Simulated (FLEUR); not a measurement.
# CuO (Cccm) in FLEUR: notebook

One crystal, CuO, is run at these levels: LDA, PBEsol, r2SCAN; tasks: band structure, equation of state.

Program: FLEUR MaX-R8.1 (later development tree). These are calculated values, not measurements. Logs are shortened: lines on timing, memory, paths and dates and some standing lists are left out, and cuts for length are marked.

**1. The structure**

The structure is orthorhombic, space group Cccm (No. 66). Conventional cell: a = 3.982 Å, b = 4.307 Å, c = 5.156 Å, α = 90.00°, β = 90.00°, γ = 90.00°. Cu (site symmetry 2/m) has 4 O at 1.95 Å as nearest neighbours. O (site symmetry 222) is surrounded by 4 Cu at 1.95 Å.

Measurements of this composition are mostly on another form, of space group No. 15.

**2. Band structure, LDA**

The input, inp.xml:

```xml
<?xml version="1.0" encoding="UTF-8" standalone="no"?>
<fleurInput fleurInputVersion="0.39">
   <comment>
      CuO                                                                                                 
   </comment>
   <calculationSetup>
      <cutoffs Kmax="5.1" Gmax="15.8" GmaxXC="15.8" numbands="0"/>
      <scfLoop itmax="60" minDistance="0.00001" maxIterBroyd="15" imix="Anderson" alpha="0.05" precondParam="0.0" spinf="2.0" sdNocoIR="T"/>
      <coreElectrons ctail="T" frcor="F" kcrel="0" coretail_lmax="0"/>
      <xcFunctional name="vwn" relativisticCorrections="F"/>
      <magnetism jspins="1"/>
      <soc l_soc="F" theta="0.0" phi="0.0" spav="F"/>
      <expertModes spex="0" secvar="F"/>
      <geometryOptimization l_f="F" forcealpha="1.0" forcemix="BFGS" epsdisp="0.00001" epsforce="0.00001"/>
      <ldaU l_linMix="F" mixParam="0.05" spinf="1.0"/>
   </calculationSetup>
   <cell>
      <bzIntegration valenceElectrons="50.0" mode="hist" fermiSmearingEnergy="0.00183747">
         <kPointListSelection listName="default-1"/>
         <!-- k-points included here -->
         <xi:include xmlns:xi="http://www.w3.org/2001/XInclude" href="kpts.xml"> </xi:include>
      </bzIntegration>
      <!-- symmetry operations included here -->
      <xi:include xmlns:xi="http://www.w3.org/2001/XInclude" href="sym.xml"> </xi:include>
      <bulkLattice scale="1.0">
         <bravaisMatrix>
[... 31 lines left out ...]
         <energyParameters s="2" p="2" d="3" f="4"/>
         <lo type="SCLO" l="0" n="2" eDeriv="2"/>
         <lo type="SCLO" l="1" n="2" eDeriv="2"/>
         <lo type="SCLO" l="2" n="3" eDeriv="2"/>
      </species>
   </atomSpecies>
   <atomGroups>
      <atomGroup species="Copper (Cu)">
         <relPos label="                   1">1.000/2.000 .0000000000 .0000000000</relPos>
         <relPos label="                   2">.0000000000 1.000/2.000 1.000/2.000</relPos>
         <force calculate="T" relaxXYZ="TTT"/>
      </atomGroup>
      <atomGroup species="Oxygen (O)">
         <relPos label="                   3">1.000/2.000 1.000/2.000 1.000/4.000</relPos>
         <relPos label="                   4">1.000/2.000 1.000/2.000 -1.000/4.000</relPos>
         <force calculate="T" relaxXYZ="TTT"/>
      </atomGroup>
   </atomGroups>
   <output dos="F" band="F" slice="F">
      <checks vchk="F" cdinf="F"/>
      <bandDOS minEnergy="-.5*Htr" maxEnergy="0.5*Htr" sigma="0.015" storeEVData="T"/>
      <vacuumDOS vacdos="F" integ="F" star="F" nstars="0" locx1="0.0" locy1="0.0" locx2="0.0" locy2="0.0" nstm="0" tworkf="0.0"/>
      <unfoldingBand unfoldBand="F" supercellX="1" supercellY="1" supercellZ="1"/>
      <plotting iplot="0" polar="F">
         <plot TwoD="T" vec1="  1.0  0.0  0.0" vec2="  0.0  1.0  0.0" vec3="  0.0  0.0  1.0" zero="  0.0  0.0  0.0" file="plot"/>
      </plotting>
      <chargeDensitySlicing numkpt="0" minEigenval="0.0" maxEigenval="0.0" nnne="0" pallst="F"/>
      <specialOutput eonly="F"/>
      <moessbauerParams electricFieldGradient="T" isomerShift="T" coreHyperfine="T" valenceHyperfine="T"/>
      <magneticCircularDichroism mcd="F" energyLo="-10.0" energyUp="0.0"/>
   </output>
  <!-- We include the file relax.xml here to enable relaxations (see documentation) -->
  <xi:include xmlns:xi="http://www.w3.org/2001/XInclude" href="relax.xml"> <xi:fallback/> </xi:include>
</fleurInput>
```

The input, crystal.txt:

```
CuO
&input cartesian=F /
1.9909680000  -2.1535500000  0.0000000000
1.9909680000  2.1535500000  0.0000000000
0.0000000000  0.0000000000  5.1559280000
1.8897261246
1.0 1.0 1.0

4
29 0.5000000000  0.0000000000  0.0000000000
29 0.0000000000  0.5000000000  0.5000000000
8 0.5000000000  0.5000000000  0.2500000000
8 0.5000000000  0.5000000000  0.7500000000

&kpt div1=9 div2=9 div3=5 gamma=T /
```

The input, inp.xml (bands):

```
<?xml version="1.0" encoding="UTF-8" standalone="no"?>
<fleurInput fleurInputVersion="0.39">
   <comment>
      CuO                                                                                                 
   </comment>
   <calculationSetup>
      <cutoffs Kmax="5.1" Gmax="15.8" GmaxXC="15.8" numbands="0"/>
      <scfLoop itmax="60" minDistance="0.00001" maxIterBroyd="15" imix="Anderson" alpha="0.05" precondParam="0.0" spinf="2.0" sdNocoIR="T"/>
      <coreElectrons ctail="T" frcor="F" kcrel="0" coretail_lmax="0"/>
      <xcFunctional name="vwn" relativisticCorrections="F"/>
      <magnetism jspins="1"/>
      <soc l_soc="F" theta="0.0" phi="0.0" spav="F"/>
      <expertModes spex="0" secvar="F"/>
      <geometryOptimization l_f="F" forcealpha="1.0" forcemix="BFGS" epsdisp="0.00001" epsforce="0.00001"/>
      <ldaU l_linMix="F" mixParam="0.05" spinf="1.0"/>
   </calculationSetup>
   <cell>
      <bzIntegration valenceElectrons="50.0" mode="hist" fermiSmearingEnergy="0.00183747">
         <kPointListSelection listName="path-1"/>
         <!-- k-points included here -->
         <xi:include xmlns:xi="http://www.w3.org/2001/XInclude" href="kpts.xml"> </xi:include>
      </bzIntegration>
      <!-- symmetry operations included here -->
      <xi:include xmlns:xi="http://www.w3.org/2001/XInclude" href="sym.xml"> </xi:include>
      <bulkLattice scale="1.0">
         <bravaisMatrix>
[... 32 lines left out ...]
         <lo type="SCLO" l="0" n="2" eDeriv="2"/>
         <lo type="SCLO" l="1" n="2" eDeriv="2"/>
         <lo type="SCLO" l="2" n="3" eDeriv="2"/>
      </species>
   </atomSpecies>
   <atomGroups>
      <atomGroup species="Copper (Cu)">
         <relPos label="                   1">1.000/2.000 .0000000000 .0000000000</relPos>
         <relPos label="                   2">.0000000000 1.000/2.000 1.000/2.000</relPos>
         <force calculate="T" relaxXYZ="TTT"/>
      </atomGroup>
      <atomGroup species="Oxygen (O)">
         <relPos label="                   3">1.000/2.000 1.000/2.000 1.000/4.000</relPos>
         <relPos label="                   4">1.000/2.000 1.000/2.000 -1.000/4.000</relPos>
         <force calculate="T" relaxXYZ="TTT"/>
      </atomGroup>
   </atomGroups>
   <output dos="F" band="T" slice="F">
      <checks vchk="F" cdinf="F"/>
      <bandDOS minEnergy="-.5*Htr" maxEnergy="0.5*Htr" sigma="0.015" storeEVData="T"/>
      <vacuumDOS vacdos="F" integ="F" star="F" nstars="0" locx1="0.0" locy1="0.0" locx2="0.0" locy2="0.0" nstm="0" tworkf="0.0"/>
      <unfoldingBand unfoldBand="F" supercellX="1" supercellY="1" supercellZ="1"/>
      <plotting iplot="0" polar="F">
         <plot TwoD="T" vec1="  1.0  0.0  0.0" vec2="  0.0  1.0  0.0" vec3="  0.0  0.0  1.0" zero="  0.0  0.0  0.0" file="plot"/>
      </plotting>
      <chargeDensitySlicing numkpt="0" minEigenval="0.0" maxEigenval="0.0" nnne="0" pallst="F"/>
      <specialOutput eonly="F"/>
      <moessbauerParams electricFieldGradient="T" isomerShift="T" coreHyperfine="T" valenceHyperfine="T"/>
      <magneticCircularDichroism mcd="F" energyLo="-10.0" energyUp="0.0"/>
   </output>
  <!-- We include the file relax.xml here to enable relaxations (see documentation) -->
  <xi:include xmlns:xi="http://www.w3.org/2001/XInclude" href="relax.xml"> <xi:fallback/> </xi:include>
</fleurInput>
```

Potentials or basis: all-electron, FLAPW.

Command:

```
> inpgen -f crystal.txt -profile fastHighL
> # inp.xml edited to the form shown
> fleur_MPI
> fleur_MPI   # second run, on inp.xml (bands)
```

Output:

```text
Welcome to FLEUR        (www.flapw.de)
      MaX-Release 8.1          (www.max-centre.eu)

 ========== k-point set info ==========
 Selected k-point list: default-1
 k-point list type: mesh
 9 x 9 x 5
 Number of k points: 75

 ------------Calculation Setup---------------------------
 Number of MPI-tasks      :            1
 Number of PE/node        :            1
 Number of OMP-threads    :            1
 Most efficient MPI parallelization for:
           1           3           5          15          25          75
 Additional eigenvalue parallelization possible
 Number of basis functions:          823
 Approximate size of matrices (H+S) per k-point:         0.010 GB
 --------------------------------------------------------
 Iteration:     1   Distance:      47.93637893 me/bohr^3
 Iteration:     2   Distance:      35.94021034 me/bohr^3
 Iteration:     3   Distance:      14.77170778 me/bohr^3
 Iteration:     4   Distance:      11.70947392 me/bohr^3
 Iteration:     5   Distance:       5.81555848 me/bohr^3
 Iteration:     6   Distance:       2.11404607 me/bohr^3
 Iteration:     7   Distance:       1.01337730 me/bohr^3
 Iteration:     8   Distance:       0.66145323 me/bohr^3
 Iteration:     9   Distance:       0.07481525 me/bohr^3
 Iteration:    10   Distance:       0.00935798 me/bohr^3
 Iteration:    11   Distance:       0.00555822 me/bohr^3
 Iteration:    12   Distance:       0.00146586 me/bohr^3
 Iteration:    13   Distance:       0.00101777 me/bohr^3
 Iteration:    14   Distance:       0.00005785 me/bohr^3
 Iteration:    15   Distance:       0.00003177 me/bohr^3
 Iteration:    16   Distance:       0.00002858 me/bohr^3
 Iteration:    17   Distance:       0.00001588 me/bohr^3
 Iteration:    18   Distance:       0.00000673 me/bohr^3

 ********************************************************************
 Run finished successfully
 Stop message:
   all done
 ********************************************************************
```

It took 4.2 min on 1 thread of Intel Xeon Platinum 8488C (Sapphire Rapids), shared host; peak memory 0.1 GiB.

Results:

| Property | Result |
| --- | --- |
| Free energy | -94003.2551 eV |
| Band gap along the path | none (metal or under the smearing width) |
| Valence electrons inside the program's atomic spheres | Cu 17.11; O 4.66 (radii Cu 1.92, O 1.47 bohr) |

Levels at the corners of the path, in eV from the Fermi level:
```csv
point,band 22,band 23,band 24,band 25,band 26,band 27,band 28,band 29
Γ,-2.33,-2.26,-1.85,0.61,0.79,1.41,6.04,7.21
X,-2.28,-1.57,-1.21,-1.19,1.13,2.25,6.91,9.02
S,-1.83,-1.53,-1.47,0.24,0.48,3.56,5.85,6.31
R,-2.30,-1.96,-1.78,-0.13,0.70,4.24,5.82,8.05
A,-1.88,-1.39,-1.39,-0.48,-0.48,4.01,4.01,9.94
Z,-2.23,-1.51,-1.51,0.12,0.12,3.47,3.47,11.48
Γ,-2.33,-2.26,-1.85,0.61,0.79,1.41,6.04,7.21
Y,-2.28,-1.60,-1.17,-1.12,1.15,2.09,7.12,9.00
X1,-2.28,-1.57,-1.21,-1.19,1.13,2.25,6.91,9.02
A1,-1.88,-1.39,-1.39,-0.48,-0.48,4.01,4.01,9.94
T,-1.86,-1.37,-1.37,-0.49,-0.49,3.96,3.96,9.93
Y,-2.28,-1.60,-1.17,-1.12,1.15,2.09,7.12,9.00
Z,-2.23,-1.51,-1.51,0.12,0.12,3.47,3.47,11.48
T,-1.86,-1.37,-1.37,-0.49,-0.49,3.96,3.96,9.93
```

Core levels (eV from the Fermi level):
```csv
atom,levels
1 Cu,"1s1/2 -8828.9, 2s1/2 -1058.0, 2p1/2 -927.8, 2p3/2 -907.3"
2 Cu,"1s1/2 -8828.9, 2s1/2 -1058.0, 2p1/2 -927.8, 2p3/2 -907.3"
3 O,1s1/2 -502.8
4 O,1s1/2 -502.8
```

Caveat: the run has no spin polarisation; semilocal functionals often make such compounds metallic where correlation or magnetic order opens a gap, which also shifts bond lengths.

**3. Band structure, PBEsol**

Changes to inp.xml since step 2:

```diff
@@ -9,3 +9,3 @@
       <coreElectrons ctail="T" frcor="F" kcrel="0" coretail_lmax="0"/>
-      <xcFunctional name="vwn" relativisticCorrections="F"/>
+      <xcFunctional name="PBEs" relativisticCorrections="F"/>
       <magnetism jspins="1"/>
```

crystal.txt is that of step 2.

Changes to inp.xml (bands) since step 2:

```diff
@@ -9,3 +9,3 @@
       <coreElectrons ctail="T" frcor="F" kcrel="0" coretail_lmax="0"/>
-      <xcFunctional name="vwn" relativisticCorrections="F"/>
+      <xcFunctional name="PBEs" relativisticCorrections="F"/>
       <magnetism jspins="1"/>
```

Potentials or basis: all-electron, FLAPW.

Command:

```
> inpgen -f crystal.txt -profile fastHighL
> # inp.xml edited to the form shown
> fleur_MPI
> fleur_MPI   # second run, on inp.xml (bands)
```

Output:

```text
Welcome to FLEUR        (www.flapw.de)
      MaX-Release 8.1          (www.max-centre.eu)

 ========== k-point set info ==========
 Selected k-point list: default-1
 k-point list type: mesh
 9 x 9 x 5
 Number of k points: 75

 ------------Calculation Setup---------------------------
 Number of MPI-tasks      :            1
 Number of PE/node        :            1
 Number of OMP-threads    :            1
 Most efficient MPI parallelization for:
           1           3           5          15          25          75
 Additional eigenvalue parallelization possible
 Number of basis functions:          823
 Approximate size of matrices (H+S) per k-point:         0.010 GB
 --------------------------------------------------------
 Iteration:     1   Distance:      47.81633804 me/bohr^3
 Iteration:     2   Distance:      35.93431468 me/bohr^3
 Iteration:     3   Distance:      14.95295098 me/bohr^3
 Iteration:     4   Distance:      11.79918940 me/bohr^3
 Iteration:     5   Distance:       5.96552162 me/bohr^3
 Iteration:     6   Distance:       1.88668524 me/bohr^3
 Iteration:     7   Distance:       0.99235478 me/bohr^3
 Iteration:     8   Distance:       0.93391242 me/bohr^3
 Iteration:     9   Distance:       0.09031590 me/bohr^3
 Iteration:    10   Distance:       0.01843833 me/bohr^3
 Iteration:    11   Distance:       0.00629260 me/bohr^3
 Iteration:    12   Distance:       0.00193207 me/bohr^3
 Iteration:    13   Distance:       0.00113537 me/bohr^3
 Iteration:    14   Distance:       0.00016419 me/bohr^3
 Iteration:    15   Distance:       0.00007802 me/bohr^3
 Iteration:    16   Distance:       0.00006184 me/bohr^3
 Iteration:    17   Distance:       0.00003818 me/bohr^3
 Iteration:    18   Distance:       0.00000459 me/bohr^3

 ********************************************************************
 Run finished successfully
 Stop message:
   all done
 ********************************************************************
```

Run time: 4.2 min. Hardware: 1 thread of Intel Xeon Platinum 8488C (Sapphire Rapids), shared host; peak memory 0.09 GiB.

Results:

| Quantity | Value |
| --- | --- |
| Free energy | -94079.5271 eV |
| Band gap along the path | none (metal or under the smearing width) |
| Valence electrons inside the program's atomic spheres | Cu 17.10; O 4.67 (radii Cu 1.92, O 1.47 bohr) |

Levels at the corners of the path, in eV from the Fermi level:
```
point  band 21  band 22  band 23  band 24  band 25  band 26  band 27  band 28  band 29  band 30
    Γ    -2.33    -2.32    -2.25    -1.86     0.61     0.79     1.35     5.96     7.24    13.16
    X    -2.29    -2.28    -1.55    -1.21    -1.19     1.14     2.22     6.92     9.07    10.44
    S    -2.21    -1.84    -1.52    -1.48     0.24     0.48     3.57     5.86     6.28    10.86
    R    -2.32    -2.29    -1.96    -1.77    -0.13     0.70     4.23     5.84     8.01     8.62
    A    -1.89    -1.89    -1.39    -1.39    -0.47    -0.47     3.99     3.99    10.01    10.01
    Z    -2.24    -2.24    -1.51    -1.51     0.13     0.13     3.42     3.42    11.50    11.50
    Γ    -2.33    -2.32    -2.25    -1.86     0.61     0.79     1.35     5.96     7.24    13.16
    Y    -2.31    -2.28    -1.58    -1.17    -1.12     1.16     2.06     7.14     9.04    10.26
   X1    -2.29    -2.28    -1.55    -1.21    -1.19     1.14     2.22     6.92     9.07    10.44
   A1    -1.89    -1.89    -1.39    -1.39    -0.47    -0.47     3.99     3.99    10.01    10.01
    T    -1.87    -1.87    -1.37    -1.37    -0.49    -0.49     3.94     3.94     9.99     9.99
    Y    -2.31    -2.28    -1.58    -1.17    -1.12     1.16     2.06     7.14     9.04    10.26
    Z    -2.24    -2.24    -1.51    -1.51     0.13     0.13     3.42     3.42    11.50    11.50
    T    -1.87    -1.87    -1.37    -1.37    -0.49    -0.49     3.94     3.94     9.99     9.99
```

Core levels (eV from the Fermi level):
| atom | levels |
| --- | --- |
| 1 Cu | 1s1/2 -8838.7, 2s1/2 -1059.3, 2p1/2 -928.0, 2p3/2 -907.6 |
| 2 Cu | 1s1/2 -8838.7, 2s1/2 -1059.3, 2p1/2 -928.0, 2p3/2 -907.6 |
| 3 O | 1s1/2 -504.9 |
| 4 O | 1s1/2 -504.9 |

Caveat: the run has no spin polarisation; semilocal functionals often make such compounds metallic where correlation or magnetic order opens a gap, which also shifts bond lengths.

**4. Band structure, r2SCAN**

Changes to inp.xml since step 3:

```diff
@@ -7,5 +7,8 @@
       <cutoffs Kmax="5.1" Gmax="15.8" GmaxXC="15.8" numbands="0"/>
-      <scfLoop itmax="60" minDistance="0.00001" maxIterBroyd="15" imix="Anderson" alpha="0.05" precondParam="0.0" spinf="2.0" sdNocoIR="T"/>
-      <coreElectrons ctail="T" frcor="F" kcrel="0" coretail_lmax="0"/>
-      <xcFunctional name="PBEs" relativisticCorrections="F"/>
+      <scfLoop itmax="80" minDistance="0.0001" maxIterBroyd="30" imix="Anderson" alpha="0.05" precondParam="0.0" spinf="2.0" sdNocoIR="T"/>
+      <coreElectrons ctail="F" frcor="F" kcrel="0" coretail_lmax="0"/>
+      <xcFunctional name="LibXC" relativisticCorrections="F">
+         <LibXCName exchange="mgga_x_r2scan" correlation="mgga_c_r2scan"/>
+         <AuxGGA exchange="117" correlation="130"/>
+      </xcFunctional>
       <magnetism jspins="1"/>
```

crystal.txt is that of step 3.

Changes to inp.xml (bands) since step 3:

```diff
@@ -7,5 +7,8 @@
       <cutoffs Kmax="5.1" Gmax="15.8" GmaxXC="15.8" numbands="0"/>
-      <scfLoop itmax="60" minDistance="0.00001" maxIterBroyd="15" imix="Anderson" alpha="0.05" precondParam="0.0" spinf="2.0" sdNocoIR="T"/>
-      <coreElectrons ctail="T" frcor="F" kcrel="0" coretail_lmax="0"/>
-      <xcFunctional name="PBEs" relativisticCorrections="F"/>
+      <scfLoop itmax="80" minDistance="0.0001" maxIterBroyd="30" imix="Anderson" alpha="0.05" precondParam="0.0" spinf="2.0" sdNocoIR="T"/>
+      <coreElectrons ctail="F" frcor="F" kcrel="0" coretail_lmax="0"/>
+      <xcFunctional name="LibXC" relativisticCorrections="F">
+         <LibXCName exchange="mgga_x_r2scan" correlation="mgga_c_r2scan"/>
+         <AuxGGA exchange="117" correlation="130"/>
+      </xcFunctional>
       <magnetism jspins="1"/>
```

Command:

```
> inpgen -f crystal.txt -profile fastHighL
> # inp.xml edited to the form shown
> fleur_MPI
> fleur_MPI   # second run, on inp.xml (bands)
```

Run time: 4.4 min. Hardware: 1 thread of Intel Xeon Platinum 8488C (Sapphire Rapids), shared host; peak memory 0.11 GiB.

Results (log left out):

```
Free energy                                           : -94176.2124 eV
Band gap along the path                               : none (metal or under the smearing width)
Valence electrons inside the program's atomic spheres : Cu 17.10; O 4.72 (radii Cu 1.92, O 1.47 bohr)
```

Levels at the corners of the path, in eV from the Fermi level:
```csv
point,band 21,band 22,band 23,band 24,band 25,band 26,band 27,band 28,band 29,band 30
Γ,-2.57,-2.52,-2.50,-2.12,0.59,0.79,1.66,6.53,7.71,13.84
X,-2.56,-2.55,-1.53,-1.41,-1.40,1.16,2.58,7.32,9.65,11.17
S,-2.52,-2.06,-1.72,-1.68,0.24,0.49,3.97,6.29,6.86,11.57
R,-2.62,-2.53,-2.18,-1.92,-0.16,0.68,4.61,6.29,8.62,9.26
A,-2.09,-2.09,-1.60,-1.60,-0.45,-0.45,4.34,4.34,10.69,10.69
Z,-2.48,-2.48,-1.73,-1.73,0.14,0.14,3.76,3.76,12.22,12.22
Γ,-2.57,-2.52,-2.50,-2.12,0.59,0.79,1.66,6.53,7.71,13.84
Y,-2.59,-2.54,-1.55,-1.38,-1.32,1.18,2.43,7.52,9.62,10.96
X1,-2.56,-2.55,-1.53,-1.41,-1.40,1.16,2.58,7.32,9.65,11.17
A1,-2.09,-2.09,-1.60,-1.60,-0.45,-0.45,4.34,4.34,10.69,10.69
T,-2.07,-2.07,-1.58,-1.58,-0.46,-0.46,4.29,4.29,10.68,10.68
Y,-2.59,-2.54,-1.55,-1.38,-1.32,1.18,2.43,7.52,9.62,10.96
Z,-2.48,-2.48,-1.73,-1.73,0.14,0.14,3.76,3.76,12.22,12.22
T,-2.07,-2.07,-1.58,-1.58,-0.46,-0.46,4.29,4.29,10.68,10.68
```

Core levels (eV from the Fermi level):
| atom | levels |
| --- | --- |
| 1 Cu | 1s1/2 -8847.3, 2s1/2 -1059.9, 2p1/2 -927.8, 2p3/2 -907.3 |
| 2 Cu | 1s1/2 -8847.3, 2s1/2 -1059.9, 2p1/2 -927.8, 2p3/2 -907.3 |
| 3 O | 1s1/2 -506.8 |
| 4 O | 1s1/2 -506.8 |

Caveat: the meta-GGA is that of a development version, with a GGA for the radial functions and cores and without core tails; the run has no spin polarisation; semilocal functionals often make such compounds metallic where correlation or magnetic order opens a gap, which also shifts bond lengths.

[end of part 1 of 2]
